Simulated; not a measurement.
# In2S3: properties at the relaxed cell, part 2 of 2

This session takes In2S3 and sets out to relax it again with other functionals.

DFT PBE, scalar-relativistic, plane waves, PAW. Steps at another level of theory say so in their titles or inputs.

**3. Variant: n_extra_bands 2**

Contents of input.yaml:

```yaml
crystal:
  lattice:
    - [3.2867164449, 1.8975866242, 5.8691229888]
    - [-3.2867164449, 1.8975866242, 5.8691229888]
    - [0.0, -3.7951732484, 5.8691229887]
  atoms:
    - { symbol: In, position: [0.3553477509, 0.3553477509, 0.3553477509] }
    - { symbol: In, position: [0.1446522491, 0.1446522491, 0.1446522491] }
    - { symbol: In, position: [0.6446522491, 0.6446522491, 0.6446522491] }
    - { symbol: In, position: [0.8553477509, 0.8553477509, 0.8553477509] }
    - { symbol: S, position: [0.5471898342, 0.9528101658, 0.25] }
    - { symbol: S, position: [0.25, 0.5471898342, 0.9528101658] }
    - { symbol: S, position: [0.9528101658, 0.25, 0.5471898342] }
    - { symbol: S, position: [0.4528101658, 0.0471898342, 0.75] }
    - { symbol: S, position: [0.75, 0.4528101658, 0.0471898342] }
    - { symbol: S, position: [0.0471898342, 0.75, 0.4528101658] }
basis:
  ecutwfc: 420
kpoints:
  mp_grid: { grid: [6, 6, 6] }
hamiltonian:
  xc: pbesol
scf:
  occupations: { method: gaussian, width: 0.01 }
  n_extra_bands: 2
output:
  forces: true
  eigenvalues: true
  stress: true
```

On the command line:

```console
> dft run input.yaml --threads 2 --pin off --max-ram 5120MiB --backend cpu --events-out ev --progress --plain --runs-dir out
```

What it wrote, cut to the lines that bear on the results:

```text
Warning: RAYON_NUM_THREADS=2 ignored (pool sized by the plan → 2); use --threads N
scf.n_extra_bands = 2 over 44 filled bands (N_el = 88.0): the run solves 46 bands
[...]
Pseudopotentials: kind: paw
Pseudopotential: In, paw, valence charge 13, recommended cutoff 420 eV (normal), In.paw
Pseudopotential: S, paw, valence charge 6, recommended cutoff 420 eV (normal), S.paw
Functional definition: PBEsol
[...]
Crystal: 10 atoms, lattice volume = 219.628 Å³
Basis set: ecut = 420 eV, 4249 PW (Γ), exchange–correlation on 96×96×96 points (8 copies of the dense FFT grid, shifted against one another)
Bands: 46, of which v1, the nominal top of the filled ones, is band 44 counted from 1 (43 counted from 0)
Symmetry: 12 space group operations
Space group: R-3c (ITA 167), of the structure as read, at distance tolerance 6.0e-5 Å
k-points: 32 of 216
[...]
SCF iter   7: F=-27416.751966 eV  HF=-27416.751966 eV  |F-HF|=9.61e-9  |Δ(HF+E_count)|=   1.48e-7  Δρ=1.61e-6  dr2=8.86e-9  ethr=1.14e-10  ⟨swp⟩=4.0  Hψ=5172  notcnv=0
[...]
SCF converged after 7 iterations
Free energy (F): -27416.751966 eV
[...]
E sigma→0 (E₀):  -27416.751966 eV
Fermi energy:    7.162846 eV
[...]
--- Forces (eV/Å), atoms counted from 1 ---
  atom   1  In     0.00000000    -0.00000000     0.00029262
  atom   2  In     0.00000000     0.00000000    -0.00029262
  atom   3  In    -0.00000000     0.00000000    -0.00029262
  atom   4  In    -0.00000000    -0.00000000     0.00029262
  atom   5  S      0.00005591     0.00000000    -0.00000000
  atom   6  S     -0.00002796     0.00004842     0.00000000
  atom   7  S     -0.00002796    -0.00004842    -0.00000000
  atom   8  S     -0.00005591     0.00000000    -0.00000000
[...]
--- Stress (GPa, compression-positive) ---
        0.001649       0.000000       0.000000
        0.000000       0.001649      -0.000000
       -0.000000      -0.000000       0.002123
  P = ⅓ Tr σ = 0.0018 GPa (0.018 kbar)
--- Band table (eV; the first three rows and the last of 32) ---
[...]
```

Wall time 7.4 s (2 threads of Arm Neoverse V2, shared host); peak memory 0.63 GiB.

```tsv
run	ending	energy change	pressure (GPa)	gap (eV)	force (eV/Å)	cycles	time
step 2	converged	0	0.0	0.45	0.00	-	71 s
variant	converged	0.0 meV/atom	0.0	0.45	0.00	7	7.4 s
```

With the changed band count the energy agrees within 0.5 meV/atom.

**4. The cell under PBE+D3(BJ)**

Contents of input.yaml:

```yaml
crystal:
  lattice:
    - [3.3318368878, 1.923636924, 5.9625690643]
    - [-3.3318368878, 1.923636924, 5.9625690643]
    - [0.0, -3.8472738481, 5.9625690643]
  atoms:
    - { symbol: In, position: [0.3550974355, 0.3550974355, 0.3550974355] }
    - { symbol: In, position: [0.1449025645, 0.1449025645, 0.1449025645] }
    - { symbol: In, position: [0.6449025645, 0.6449025645, 0.6449025645] }
    - { symbol: In, position: [0.8550974355, 0.8550974355, 0.8550974355] }
    - { symbol: S, position: [0.5478986539, 0.9521013461, 0.25] }
    - { symbol: S, position: [0.25, 0.5478986539, 0.9521013461] }
    - { symbol: S, position: [0.9521013461, 0.25, 0.5478986539] }
    - { symbol: S, position: [0.4521013461, 0.0478986539, 0.75] }
    - { symbol: S, position: [0.75, 0.4521013461, 0.0478986539] }
    - { symbol: S, position: [0.0478986539, 0.75, 0.4521013461] }
basis:
  ecutwfc: 420
kpoints:
  mp_grid: { grid: [6, 6, 6] }
hamiltonian:
  xc: pbe
  dispersion: d3bj
scf:
  occupations: { method: gaussian, width: 0.01 }
output:
  forces: true
  stress: true
  eigenvalues: true
relax:
  adjacent_minimum: "off"
  f_tol: 0.005
  max_steps: 50
  cell: { stress_tol: 0.05 }
```

On the command line:

```console
> dft run input.yaml --threads 2 --pin off --max-ram 5120MiB --backend cpu --events-out ev --progress --plain --runs-dir out
```

What it wrote:

```text
Warning: RAYON_NUM_THREADS=2 ignored (pool sized by the plan → 2); use --threads N
[... 4 set-up lines as earlier in the session ...]
Functional definition: PBE
  parameter kappa = 0.804
  parameter beta = 0.06672455060314922
  exchange = pbe_x(kappa = kappa, mu = beta*pi^2/3)
  correlation = pbe_c(beta = beta)
Crystal: 10 atoms, lattice volume = 229.293 Å³
Basis set: ecut = 420 eV, 4447 PW (Γ), exchange–correlation on 96×96×96 points (8 copies of the dense FFT grid, shifted against one another)
Bands: 54, of which v1, the nominal top of the filled ones, is band 44 counted from 1 (43 counted from 0)
[... 2 set-up lines as earlier in the session ...]
k-points: 32 of 216
[... 7 set-up lines as earlier in the session ...]
Functional: x = pbe(κ = 0.804, μ = 0.2195149727645171), c = pbe(β = 0.06672455060314922)
SCF iter   1: F=—  HF=-27812.188551 eV  |F-HF|=—  |Δ(HF+E_count)|=         —  Δρ=1.13e-3  dr2=1.88e-3  ethr=1.77e-3  ⟨swp⟩=7.6  Hψ=7538  notcnv=0  defer=4
preconditioner: auto → Resta (q_TF=auto, 2.326 Å⁻¹)  ε∞=4.0  [insulator: Δε(μ)=0.249 eV  Ē_g=13.177 eV  σ=0.010 eV  W_gap=1.00  n_scr=58 (ndim 8)  ℏωp=23.0 eV  f_vac=0.021  D(μ)=0.00/eV (n_scr^D=0)  ε∞_Penn≈4.0]
SCF iter   2: F=—  HF=-27812.184503 eV  |F-HF|=—  |Δ(HF+E_count)|=   4.05e-3  Δρ=6.14e-4  dr2=5.15e-4  ethr=2.14e-6  ⟨swp⟩=2.5  Hψ=3595  notcnv=0  defer=172
SCF iter   3: F=—  HF=-27812.184903 eV  |F-HF|=—  |Δ(HF+E_count)|=   4.00e-4  Δρ=2.43e-4  dr2=9.10e-5  ethr=5.85e-7  ⟨swp⟩=2.1  Hψ=2714  notcnv=0  defer=172
SCF iter   4: F=—  HF=-27812.184884 eV  |F-HF|=—  |Δ(HF+E_count)|=   1.85e-5  Δρ=7.37e-5  dr2=1.05e-5  ethr=1.03e-7  ⟨swp⟩=2.0  Hψ=2324  notcnv=0  defer=172
SCF iter   5: F=—  HF=-27812.184888 eV  |F-HF|=—  |Δ(HF+E_count)|=   4.11e-6  Δρ=1.21e-5  dr2=5.63e-7  ethr=1.19e-8  ⟨swp⟩=2.0  Hψ=2885  notcnv=0  defer=172
SCF iter   6: F=—  HF=-27812.184889 eV  |F-HF|=—  |Δ(HF+E_count)|=   9.58e-7  Δρ=8.47e-6  dr2=1.50e-7  ethr=1.14e-10  ⟨swp⟩=10.7  Hψ=8043  notcnv=0
SCF iter   7: F=-27812.184889 eV  HF=-27812.184889 eV  |F-HF|=1.09e-9  |Δ(HF+E_count)|=   5.67e-8  Δρ=2.14e-6  dr2=7.55e-9  ethr=1.14e-10  ⟨swp⟩=5.0  Hψ=6420  notcnv=0
SCF 1 converged in 7 iterations: F = -27812.184889 eV  dr2 = 7.55e-9
relax step   1: F+E_penalty+E_count = -27812.18488923 eV  Δ(F+E_penalty+E_count) = +0.000e0 eV  max|allowed force component| = 2.318e-2 eV/Å  Δτ_max = 0.0000 Å  P = -2.327 GPa  Ω = 229.293 Å³  (7 SCF iters, dr2 threshold 1.00e-7 eV, accepted)
Crystal: 10 atoms, lattice volume = 217.292 Å³
Basis set: ecut = 420 eV, 4213 PW (Γ), exchange–correlation on 96×96×96 points (8 copies of the dense FFT grid, shifted against one another)
[... 2 set-up lines as earlier in the session ...]
iter 1 solved again at ethr=2.25e-5 eV; its pass at ethr=3.10e-3 eV (dr2=1.98e-2 eV) is discarded
SCF iter   1: F=—  HF=-27812.219879 eV  |F-HF|=—  |Δ(HF+E_count)|=         —  Δρ=2.69e-3  dr2=1.83e-2  ethr=2.25e-5  ⟨swp⟩=4.7  Hψ=8684  notcnv=0
preconditioner: auto → Resta (q_TF=auto, 2.347 Å⁻¹)  ε∞=4.1  [insulator: Δε(μ)=0.642 eV  Ē_g=13.414 eV  σ=0.010 eV  W_gap=1.00  n_scr=58 (ndim 8)  ℏωp=23.6 eV  f_vac=0.016  D(μ)=0.00/eV (n_scr^D=0)  ε∞_Penn≈4.1]
SCF iter   2: F=—  HF=-27812.215409 eV  |F-HF|=—  |Δ(HF+E_count)|=   4.47e-3  Δρ=1.28e-3  dr2=4.58e-3  ethr=2.08e-5  ⟨swp⟩=3.1  Hψ=2780  notcnv=0
SCF iter   3: F=—  HF=-27812.214741 eV  |F-HF|=—  |Δ(HF+E_count)|=   6.69e-4  Δρ=2.73e-4  dr2=2.56e-4  ethr=5.20e-6  ⟨swp⟩=3.0  Hψ=3457  notcnv=0
SCF iter   4: F=—  HF=-27812.214746 eV  |F-HF|=—  |Δ(HF+E_count)|=   5.24e-6  Δρ=6.92e-5  dr2=1.29e-5  ethr=2.91e-7  ⟨swp⟩=2.0  Hψ=2516  notcnv=0
SCF iter   5: F=—  HF=-27812.214760 eV  |F-HF|=—  |Δ(HF+E_count)|=   1.41e-5  Δρ=2.99e-5  dr2=2.16e-6  ethr=1.47e-8  ⟨swp⟩=2.0  Hψ=3136  notcnv=0
SCF iter   6: F=-27812.214762 eV  HF=-27812.214762 eV  |F-HF|=2.51e-7  |Δ(HF+E_count)|=   2.01e-6  Δρ=5.80e-6  dr2=1.05e-7  ethr=1.14e-9  ⟨swp⟩=6.9  Hψ=7688  notcnv=0
SCF 2 converged in 6 iterations: F = -27812.214762 eV  dr2 = 1.05e-7
relax step   2: F+E_penalty+E_count = -27812.21476216 eV  Δ(F+E_penalty+E_count) = -2.987e-2 eV  max|allowed force component| = 1.226e-1 eV/Å  Δτ_max = 0.0096 Å  P = +1.749 GPa  Ω = 217.292 Å³  energy of the carried Pulay correction = +2.700e-3 eV  (6 SCF iters, dr2 threshold 1.00e-6 eV, accepted)
Crystal: 10 atoms, lattice volume = 222.198 Å³
Basis set: ecut = 420 eV, 4357 PW (Γ), exchange–correlation on 96×96×96 points (8 copies of the dense FFT grid, shifted against one another)
iter 1 solved again at ethr=5.01e-6 eV; its pass at ethr=3.10e-3 eV (dr2=4.41e-3 eV) is discarded
SCF iter   1: F=—  HF=-27812.243139 eV  |F-HF|=—  |Δ(HF+E_count)|=         —  Δρ=1.28e-3  dr2=4.06e-3  ethr=5.01e-6  ⟨swp⟩=4.7  Hψ=8248  notcnv=0
preconditioner: auto → Resta (q_TF=auto, 2.338 Å⁻¹)  ε∞=4.1  [insulator: Δε(μ)=0.472 eV  Ē_g=13.296 eV  σ=0.010 eV  W_gap=1.00  n_scr=58 (ndim 8)  ℏωp=23.4 eV  f_vac=0.020  D(μ)=0.00/eV (n_scr^D=0)  ε∞_Penn≈4.1]
SCF iter   2: F=—  HF=-27812.242238 eV  |F-HF|=—  |Δ(HF+E_count)|=   9.01e-4  Δρ=6.42e-4  dr2=1.09e-3  ethr=4.61e-6  ⟨swp⟩=2.0  Hψ=2410  notcnv=0
SCF iter   3: F=—  HF=-27812.242071 eV  |F-HF|=—  |Δ(HF+E_count)|=   1.67e-4  Δρ=1.12e-4  dr2=4.51e-5  ethr=1.23e-6  ⟨swp⟩=2.9  Hψ=3057  notcnv=0
SCF iter   4: F=—  HF=-27812.241956 eV  |F-HF|=—  |Δ(HF+E_count)|=   1.16e-4  Δρ=2.62e-5  dr2=2.12e-6  ethr=5.12e-8  ⟨swp⟩=2.0  Hψ=2315  notcnv=0
SCF iter   5: F=-27812.241959 eV  HF=-27812.241959 eV  |F-HF|=1.55e-7  |Δ(HF+E_count)|=   3.63e-6  Δρ=5.42e-6  dr2=7.91e-8  ethr=1.14e-9  ⟨swp⟩=7.3  Hψ=7546  notcnv=0
SCF 3 converged in 5 iterations: F = -27812.241959 eV  dr2 = 7.91e-8
relax step   3: F+E_penalty+E_count = -27812.24195941 eV  Δ(F+E_penalty+E_count) = -2.720e-2 eV  max|allowed force component| = 3.153e-2 eV/Å  Δτ_max = 0.0132 Å  P = -0.106 GPa  Ω = 222.198 Å³  energy of the carried Pulay correction = +1.579e-3 eV  (5 SCF iters, dr2 threshold 1.00e-6 eV, accepted)
[... 10 lines left out ...]
relax step   4: F+E_penalty+E_count = -27812.24266621 eV  Δ(F+E_penalty+E_count) = -7.068e-4 eV  max|allowed force component| = 2.535e-2 eV/Å  Δτ_max = 0.0050 Å  P = -0.029 GPa  Ω = 222.024 Å³  energy of the carried Pulay correction = +1.618e-3 eV  (5 SCF iters, dr2 threshold 7.41e-8 eV, accepted)
[... 9 lines left out ...]
relax step   5: F+E_penalty+E_count = -27812.24289310 eV  Δ(F+E_penalty+E_count) = -2.269e-4 eV  max|allowed force component| = 2.015e-2 eV/Å  Δτ_max = 0.0042 Å  P = -0.031 GPa  Ω = 221.982 Å³  energy of the carried Pulay correction = +1.628e-3 eV  (5 SCF iters, dr2 threshold 4.02e-8 eV, accepted)
[... 9 lines left out ...]
relax step   6: F+E_penalty+E_count = -27812.24310485 eV  Δ(F+E_penalty+E_count) = -2.117e-4 eV  max|allowed force component| = 6.058e-3 eV/Å  Δτ_max = 0.0025 Å  P = +0.007 GPa  Ω = 221.848 Å³  energy of the carried Pulay correction = +1.658e-3 eV  (5 SCF iters, dr2 threshold 2.54e-8 eV, accepted)
[... 8 lines left out ...]
relax step   7: F+E_penalty+E_count = -27812.24312051 eV  Δ(F+E_penalty+E_count) = -1.566e-5 eV  max|allowed force component| = 1.621e-4 eV/Å  Δτ_max = 0.0008 Å  P = -0.000 GPa  Ω = 221.863 Å³  energy of the carried Pulay correction = +1.655e-3 eV  (4 SCF iters, dr2 threshold 2.29e-9 eV, accepted)
[... 1 set-up line as earlier in the session ...]
iter 1 solved again at ethr=1.45e-8 eV; its pass at ethr=3.10e-3 eV (dr2=1.28e-5 eV) is discarded
SCF iter   1: F=—  HF=-27812.241549 eV  |F-HF|=—  |Δ(HF+E_count)|=         —  Δρ=5.11e-5  dr2=1.03e-6  ethr=1.45e-8  ⟨swp⟩=4.1  Hψ=13375  notcnv=0
SCF iter   2: F=—  HF=-27812.241415 eV  |F-HF|=—  |Δ(HF+E_count)|=   1.35e-4  Δρ=2.43e-5  dr2=2.24e-7  ethr=1.17e-9  ⟨swp⟩=2.1  Hψ=2386  notcnv=0
SCF iter   3: F=—  HF=-27812.241415 eV  |F-HF|=—  |Δ(HF+E_count)|=   2.72e-7  Δρ=5.44e-6  dr2=1.63e-8  ethr=2.55e-10  ⟨swp⟩=2.1  Hψ=2766  notcnv=0
SCF iter   4: F=-27812.241415 eV  HF=-27812.241415 eV  |F-HF|=2.91e-11  |Δ(HF+E_count)|=   1.37e-8  Δρ=2.30e-7  dr2=7.50e-11  ethr=1.00e-12  ⟨swp⟩=3.1  Hψ=7873  notcnv=0
SCF 8 converged in 4 iterations: F = -27812.241415 eV  dr2 = 7.50e-11
relax step   8: F+E_penalty+E_count = -27812.24141489 eV  Δ(F+E_penalty+E_count) = +1.706e-3 eV  max|allowed force component| = 2.842e-4 eV/Å  Δτ_max = 0.0000 Å  P = +0.002 GPa  Ω = 221.863 Å³  stress off target by 1.89e-3 GPa  SCF on the basis re-selected at this cell (its energy is not comparable with the rows above)  (4 SCF iters)
basis re-selected at this cell: Δ(F+E_penalty+E_count) = +1.706e-3 eV, ΔP = +0.002 GPa vs the last step (what re-selecting the basis moved, of the pressure what is left beyond the Pulay correction that the steps carried, after the strain that the cell walked since its last selection, with what the two solves' SCF thresholds leave and, on support functions, any second-order correction that the steps lacked; it is no measure of the basis error at this ecutwfc). This SCF's stress stands 1.89e-3 GPa from its target on what of the cell is left free (relax.cell.stress_tol is 5.00e-2 GPa) and its largest allowed force component is 2.84e-4 eV/Å (relax.f_tol is 5.00e-3 eV/Å): within both
SCF converged after 4 iterations
Free energy (F): -27812.241415 eV
Harris-Foulkes:  -27812.241415 eV  (|F-HF|=2.91e-11)
Internal energy: -27812.241415 eV  (E = F + TS)
E sigma→0 (E₀):  -27812.241415 eV
Fermi energy:    7.133250 eV
--- Per-component energies (eV) ---
  E_band       = -166.647109
  E_kinetic    = 1616.843244
  E_local      = -5783.728654  (includes V_loc(G=0)·N_el)
  E_nonlocal   = 1647.767688
  E_hartree    = 2266.499790
  E_xc         = -1440.448387
  E_vxc        = -918.309216  (∫ρ·V_xc dr)
  E_paw        = -20234.273811  (= ΣΔE_a)
  E_vpaw       = -1262.220285  (= ΣTr[D̂ρ^β])
  E_aug_tail   = 0.000114  (compensation charges beyond the density's cutoff)
  E_ewald      = -5881.657290
  E_disp       = -3.244109  (pairwise vdW)
  E_smearing   = -0.000000  (= −TS)
  E_closure    = -0.000000  (closes the sum)
  Σ components = -27812.241415   (vs F -27812.241415, Δ=0.00e0)
--- Forces (eV/Å), atoms counted from 1 ---
  atom   1  In     0.00000000    -0.00000000     0.00028419
  atom   2  In     0.00000000     0.00000000    -0.00028419
  atom   3  In    -0.00000000     0.00000000    -0.00028419
  atom   4  In    -0.00000000    -0.00000000     0.00028419
  atom   5  S      0.00002420     0.00000000     0.00000000
  atom   6  S     -0.00001210     0.00002095     0.00000000
  atom   7  S     -0.00001210    -0.00002095    -0.00000000
  atom   8  S     -0.00002420    -0.00000000    -0.00000000
  atom   9  S      0.00001210    -0.00002095    -0.00000000
  atom  10  S      0.00001210     0.00002095     0.00000000
  max |Σ_I F_I| component: 8.09e-18 eV/Å
--- Stress (GPa, compression-positive) ---
        0.001362       0.000000       0.000000
        0.000000       0.001362      -0.000000
       -0.000000      -0.000000       0.001886
  P = ⅓ Tr σ = 0.0015 GPa (0.015 kbar)
--- Band table (eV; the first three rows and the last of 32) ---
  k-point 0: bands = ["-7.2366", "-7.2366", "-7.0144", "-7.0144", "-6.8632", "-6.8632", "-6.8594", "-6.8317", "-6.8317", "-6.7956", "-6.7291", "-6.7291", "-6.7277", "-6.7254", "-6.7254", "-6.7199", "-6.7199", "-6.6873", "-6.6873", "-6.6833", "-6.2394", "-4.5664", "-4.3012", "-4.3012", "-3.6334", "-3.6334", "0.4752", "0.8231", "2.4903", "2.6565", "2.6565", "3.2857", "3.8697", "3.8697", "4.2047", "5.9414", "5.9414", "6.3277", "6.3277", "6.3372", "6.5936", "6.5936", "6.6705", "6.6705", "7.3728", "9.3061", "9.8106", "11.8401", "11.9497", "11.9497", "12.0761", "12.0761", "12.9846", "13.3615"]
  k-point 1: bands = ["-7.2353", "-7.2210", "-7.0251", "-7.0044", "-6.9448", "-6.8618", "-6.8319", "-6.8268", "-6.8109", "-6.7937", "-6.7401", "-6.7356", "-6.7303", "-6.7301", "-6.7227", "-6.7117", "-6.7082", "-6.6935", "-6.6866", "-6.6864", "-6.1367", "-4.5703", "-4.3706", "-4.3036", "-3.7384", "-3.6654", "0.6109", "0.9295", "1.9126", "2.9242", "3.0855", "3.4849", "3.8109", "4.2712", "4.5814", "5.0314", "5.7843", "5.8073", "6.1686", "6.3080", "6.3353", "6.4476", "6.7130", "6.7956", "8.3212", "9.2729", "10.1097", "11.2161", "11.7280", "11.7379", "12.4245", "12.5077", "13.0310", "13.3372"]
  k-point 2: bands = ["-7.2129", "-7.1784", "-7.0625", "-7.0549", "-6.9664", "-6.8770", "-6.8288", "-6.8228", "-6.7906", "-6.7881", "-6.7474", "-6.7448", "-6.7355", "-6.7351", "-6.7199", "-6.7047", "-6.7032", "-6.6985", "-6.6869", "-6.6831", "-5.8402", "-4.9055", "-4.2745", "-4.2419", "-3.9498", "-3.7821", "0.8974", "1.3310", "1.4548", "2.9372", "3.5010", "3.8566", "4.0930", "4.4189", "4.8972", "5.0216", "5.0938", "5.3750", "5.9624", "5.9974", "6.1484", "6.2093", "6.6889", "6.8157", "9.1604", "9.3549", "9.7710", "10.6216", "11.8376", "11.9461", "12.5252", "12.6015", "12.9527", "13.2964"]
  k-point 31: bands = ["-7.1412", "-7.1412", "-7.1412", "-7.1412", "-6.8365", "-6.8365", "-6.8365", "-6.8365", "-6.8089", "-6.8089", "-6.7515", "-6.7515", "-6.7331", "-6.7331", "-6.7331", "-6.7331", "-6.6950", "-6.6950", "-6.6950", "-6.6950", "-5.5161", "-5.5161", "-3.9969", "-3.9969", "-3.9969", "-3.9969", "1.1770", "1.1770", "2.6618", "2.6618", "3.6477", "3.6477", "3.6477", "3.6477", "4.6806", "4.6806", "5.4805", "5.4805", "5.4805", "5.4805", "6.5891", "6.5891", "6.5891", "6.5891", "9.1073", "9.1073", "10.3694", "10.3694", "12.1397", "12.1397", "13.2276", "13.2276", "13.2276", "13.2276"]
--- Relaxed structure (7 steps of the walk, 7 accepted, 1 SCFs on fresh bases) ---
  F+E_penalty+E_count = -27812.24141489 eV   max|allowed force component| = 2.842e-4 eV/Å   (the final SCF, on the basis selected at the relaxed cell)
  cell:  # Å, volume = 221.8634 Å³
    - [3.302745505656182, 1.9068410067390114, 5.871443691962179]
    - [-3.302745505656182, 1.9068410067390114, 5.871443691962179]
    - [7.418636630373498e-33, -3.8136820135272584, 5.871443691946189]
  atoms:
    - { symbol: In, position: [0.35608975273849075, 0.35608975273849075, 0.3560897527384908] }
    - { symbol: In, position: [0.14391024726150903, 0.14391024726150903, 0.14391024726150906] }
    - { symbol: In, position: [0.643910247261509, 0.643910247261509, 0.643910247261509] }
    - { symbol: In, position: [0.8560897527384904, 0.8560897527384904, 0.8560897527384905] }
    - { symbol: S, position: [0.5476979137671313, 0.9523020862328683, 0.25000000000000006] }
    - { symbol: S, position: [0.24999999999999967, 0.5476979137671312, 0.9523020862328679] }
    - { symbol: S, position: [0.9523020862328684, 0.2499999999999999, 0.5476979137671314] }
    - { symbol: S, position: [0.4523020862328684, 0.04769791376713134, 0.7499999999999998] }
    - { symbol: S, position: [0.7499999999999997, 0.4523020862328684, 0.04769791376713167] }
    - { symbol: S, position: [0.047697913767131284, 0.7499999999999998, 0.4523020862328684] }
```

Run time: 73 s. Hardware: 2 threads of Arm Neoverse V2, shared host; peak memory 0.7 GiB.

Step by step:

| step | E - E(step 1) (eV/cell) | largest force component (eV/Å) | pressure (GPa) | volume (Å³) |
| --- | --- | --- | --- | --- |
| 1 | 0.0000 | 0.0232 | -2.33 | 229.29 |
| 2 | -0.0299 | 0.1226 | 1.75 | 217.29 |
| 3 | -0.0571 | 0.0315 | -0.11 | 222.20 |
| 4 | -0.0578 | 0.0253 | -0.03 | 222.02 |
| 5 | -0.0580 | 0.0202 | -0.03 | 221.98 |
| 6 | -0.0582 | 0.0061 | 0.01 | 221.85 |
| 7 | -0.0582 | 0.0002 | 0.00 | 221.86 |
| 8 | -0.0565 | 0.0003 | 0.00 | 221.86 |

Step 1 is the start. Step 8 repeats the geometry before it on a plane-wave basis chosen anew for that cell, so its energy need not be comparable with the rows above.

Lengths and angles in the start's conventional setting:

|  | before | after | change |
| --- | --- | --- | --- |
| a (Å) | 6.664 | 6.605 | -0.9 % |
| b (Å) | 6.664 | 6.605 | -0.9 % |
| c (Å) | 17.888 | 17.614 | -1.5 % |
| volume (Å³/atom) | 22.93 | 22.19 | -3.2 % |
| shortest distance (Å) | 2.594 | 2.561 | -1.2 % |
| space group (0.01 Å) | R-3c | R-3c | same |

Forces and stress were held to the start's 12 operations: a distortion of lower symmetry was not tested.

**5. Relaxed cells side by side**

Lengths are those of the vectors of the cell that was run.

```tsv
functional	a (Å)	b (Å)	c (Å)	volume (Å³/atom)	against the listed cell	gap on the mesh (eV)
PBE	7.096	7.096	7.096	22.93	+5.0 %	0.25
PBEsol	6.989	6.989	6.989	21.96	+0.6 %	0.45
PBE+D3(BJ)	7.001	7.001	7.001	22.19	+1.6 %	0.48
```

**6. Outcome**

What follows sums up all 2 parts.

| quantity | value |
| --- | --- |
| step 3, run with n_extra_bands 2 (against step 2) | 0.0 meV/atom |

In words: The volumes rise in the order PBEsol, PBE+D3(BJ), PBE, over 4.4 %. PBEsol comes nearest to the reported cell (+0.6 %).
